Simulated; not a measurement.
The cell comes from COD entry 1539168, which wasn't checked; take it as a given geometry. The listed cell was then made from it by scaling, straining or moving an atom.

An input for NbN: DFT, PBEsol, all-electron PAW with datasets made for the crystal, scalar-relativistic.

Command: `dft run input.yaml --threads 1 --pin off --max-ram 6144MiB --backend cpu --events-out ev --progress --plain --runs-dir out` The run took 27 s on 1 thread of Arm Neoverse V1 (shared host), peak memory 0.76 GiB.

```yaml
crystal:
  lattice:
    - [3.0560111716, 0.0, 0.0]
    - [-1.5280055859, 2.6465833088, 0.0]
    - [0.0, 0.0, 5.538]
  atoms:
    - { symbol: Nb, position: [0.3333333333, 0.6666666667, 0.25] }
    - { symbol: Nb, position: [0.6666666667, 0.3333333333, 0.75] }
    - { symbol: "N", position: [0.0, 0.0, 0.0] }
    - { symbol: "N", position: [0.0, 0.0, 0.5] }
kpoints:
  mp_grid: { grid: [14, 14, 7] }
scf:
  occupations: { method: fermi_dirac, width: 0.05 }
hamiltonian:
  xc: pbesol
  pseudopotentials: { kind: all_electron, datasets: crystal }
output:
  forces: true
  stress: true
  eigenvalues: true
  efg: { contact_densities: true }
```

Set-up and iterations as logged by the program (the results part is left out, to be predicted):

```
hamiltonian.pseudopotentials.datasets: crystal makes datasets for this crystal and solves the spheres of its atoms anew in each pass: cutoff 340.0 eV, the density's 1360.0 eV; for an error of 0.50 meV an atom under PBE, 2.0 meV for the cell; an energy difference from a run of another recipe may be off by several times the error for the cell, under r2SCAN by more, where some 0.1 meV an atom stays at smaller errors; N in spheres of 1.016 Å, 5 of its electrons in bands; Nb in spheres of 1.222 Å, 13 of its electrons in bands
band count auto-derived: 29 (N_el = 36.0; filled up to band 18; 22 by the electrons, moments and atoms)
Engine: dft
Pseudopotentials: kind: all_electron
Pseudopotential: Nb, paw, valence charge 13, recommended cutoff 340 eV (normal), Koelling and Harmon's equation, gaussian nucleus
Pseudopotential: N, paw, valence charge 5, recommended cutoff 340 eV (normal), Koelling and Harmon's equation, gaussian nucleus
Functional definition: PBEsol
  exchange = pbesol_x
  correlation = pbesol_c
Crystal: 4 atoms, lattice volume = 44.791 Å³
Basis set: ecut = 340 eV, 659 PW (Γ), exchange–correlation on 40×40×72 points (8 copies of the dense FFT grid, shifted against one another)
Bands: 29, of which v1, the nominal top of the filled ones, is band 18 counted from 1 (17 counted from 0)
Symmetry: 24 space group operations
Space group: P63/mmc (ITA 194), of the structure as read, at distance tolerance 3.6e-5 Å
k-points: 96 of 1372
Non-local potential: Nb, projectors of the file, l = 0: 2, l = 1: 2, l = 2: 1
Non-local potential: N, projectors of the file, l = 0: 1, l = 1: 2
PAW form: soft (Blöchl's): semilocal exchange-correlation on the pseudo side does not see the compensation charge
PAW one-centre angular grid: Nb, 590 points (default); XC on its mesh's 1849 points in the sphere
PAW one-centre angular grid: N, 110 points (default); XC on its mesh's 1961 points in the sphere
Initial density: superposition of atomic densities (neutral atoms: chi_scale 0, normalization atom)
Initial wavefunctions: pseudopotential atomic-orbital guess
Functional: x = pbesol(κ = 0.804, μ = 0.12345679012345678), c = pbesol(β = 0.046)
iter 1 solved again at ethr=7.19e-2 eV; its pass at ethr=1.00e-1 eV (dr2=2.59e1 eV) is discarded
SCF iter   1: F=—  HF=-210758.034362 eV  |F-HF|=—  |Δ(HF+E_count)|=         —  Δρ=2.06e-1  dr2=2.46e1  ethr=7.19e-2  ⟨swp⟩=2.0  Hψ=14135  notcnv=0
iter 2 solved again at ethr=5.96e-3 eV; its pass at ethr=6.84e-2 eV (dr2=2.14e0 eV) is discarded
SCF iter   2: F=—  HF=-210752.656957 eV  |F-HF|=—  |Δ(HF+E_count)|=    5.38e0  Δρ=6.27e-2  dr2=2.10e0  ethr=5.96e-3  ⟨swp⟩=2.8  Hψ=11299  notcnv=0  defer=11
SCF iter   3: F=—  HF=-210752.074932 eV  |F-HF|=—  |Δ(HF+E_count)|=   5.82e-1  Δρ=3.48e-2  dr2=2.78e-1  ethr=5.83e-3  ⟨swp⟩=3.2  Hψ=6253  notcnv=0  defer=2
SCF iter   4: F=—  HF=-210752.068802 eV  |F-HF|=—  |Δ(HF+E_count)|=   6.13e-3  Δρ=9.60e-3  dr2=1.77e-2  ethr=7.73e-4  ⟨swp⟩=3.2  Hψ=6148  notcnv=0  defer=2
SCF iter   5: F=—  HF=-210752.066610 eV  |F-HF|=—  |Δ(HF+E_count)|=   2.19e-3  Δρ=1.34e-3  dr2=1.05e-3  ethr=4.93e-5  ⟨swp⟩=3.1  Hψ=6959  notcnv=0  defer=8
SCF iter   6: F=—  HF=-210752.067659 eV  |F-HF|=—  |Δ(HF+E_count)|=   1.05e-3  Δρ=3.57e-4  dr2=2.51e-5  ethr=2.92e-6  ⟨swp⟩=2.1  Hψ=5861  notcnv=0  defer=4
SCF iter   7: F=—  HF=-210752.067663 eV  |F-HF|=—  |Δ(HF+E_count)|=   4.52e-6  Δρ=9.70e-5  dr2=4.34e-6  ethr=6.97e-8  ⟨swp⟩=3.0  Hψ=5047  notcnv=0  defer=3
SCF iter   8: F=—  HF=-210752.067662 eV  |F-HF|=—  |Δ(HF+E_count)|=   7.62e-7  Δρ=2.74e-5  dr2=3.20e-7  ethr=1.21e-8  ⟨swp⟩=2.6  Hψ=4626  notcnv=0  defer=3
SCF iter   9: F=-210752.067662 eV  HF=-210752.067662 eV  |F-HF|=4.39e-9  |Δ(HF+E_count)|=   7.64e-8  Δρ=4.10e-6  dr2=9.35e-9  ethr=8.89e-10  ⟨swp⟩=2.9  Hψ=4702  notcnv=0  defer=3
```

**Question.** What pressure will this run report?

**Answer.** -20.5 GPa (positive in compression).
